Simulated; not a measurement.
MoS2: the effect of target pressure

MoS2:

```
Mo S
1.0
     1.58550    0.91539    6.11500
    -1.58550    0.91539    6.11500
     0.00000   -1.83078    6.11500
Mo S
1 2
Cartesian
  0.0000 0.0000 0.0000
  0.0000 0.0000 4.5862
  0.0000 0.0000 13.7587
```

Measurements of this composition are mostly on another form, of space group No. 194.

Alike in all runs:

* Program: an electronic-structure code
* Task: relaxation of cell and atoms
* Functional: PBEsol
* Potentials or basis: built-in PAW
* Cutoff: 420 eV (not typed: the program's choice for these potentials)
* k mesh: 10 × 10 × 10
* Occupations: fermi-dirac, width 0.05 eV
* Spin: no spin polarisation

Each run relaxes the cell or the atoms first.

| target pressure | relaxed volume (Å³/atom) |
| --- | --- |
| 0 GPa | 17.20 |
| 2 GPa | 16.46 |
| 5 GPa | 15.79 |
| 10 GPa | 15.02 |
| 20 GPa | ? |
| 30 GPa | 13.30 |

Q: What does the run with target pressure 20 GPa give?

A: Relaxed volume 14.01 Å³/atom.

Worked out: In Murnaghan's law V^(-B') rises as a straight line in P. The other rows fit best with B' = 6.4, V0 = 17.15 Å³/atom and B0 = 47 GPa, which gives 13.97 Å³/atom at 20 GPa, against the run's 14.01.

Caveats: the plane-wave basis is chosen anew once the cell has moved, so the energies of steps on either side of that aren't comparable; the PAW data sets come from PBE, with cores solved anew for the run's functional, which leaves a small shift of forces and pressure; the volume moved by over 15 % (some runs).

Time and hardware: 6 timed runs behind this (PBEsol cell relaxation; inputs of 3 atoms) took 32 to 45 s of wall time each (median 40 s), on 2 threads of Intel Xeon at 2.5 GHz (Skylake/Cascade Lake). Launch command: `dft run input.yaml --threads 2 --pin off --max-ram 5632MiB --backend cpu --events-out ev --progress --plain --runs-dir out`. The hosts were shared, and the program was a development build.
